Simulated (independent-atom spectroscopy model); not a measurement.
Simulated microprobe data: single-scattering Monte Carlo (8000 tracks, Dirac elastic cross sections, Joy-Luo stopping), k-ratios against notional pure-element standards, absorption on the way out, no fluorescence or Coster-Kronig feeding. H to Be give no line.

Question: At 20 keV and take-off angle 52.5° a compound of density 6.917 g/cm³ gives the k-ratios Ag Lα 0.257, Sn Lα 0.267, Se Lα 0.273. It holds only these elements. What is its simplest formula?

Answer: The composition follows by iterating the matrix correction: AgSnSe₂, with mass fractions Ag 28.1 %, Sn 30.9 %, Se 41.1 %. The matrix corrections, mass fraction over k-ratio, are Ag 1.09, Sn 1.16, Se 1.50; the escaping fractions of the generated X-rays are Ag 0.77, Sn 0.78, Se 0.46.

Run: 0.94 s of CPU time on 1 thread of Intel(R) Xeon(R) Processor @ 2.60GHz (shared host), peak memory 0.87 GiB. The time includes the standards where they had not yet been cached.
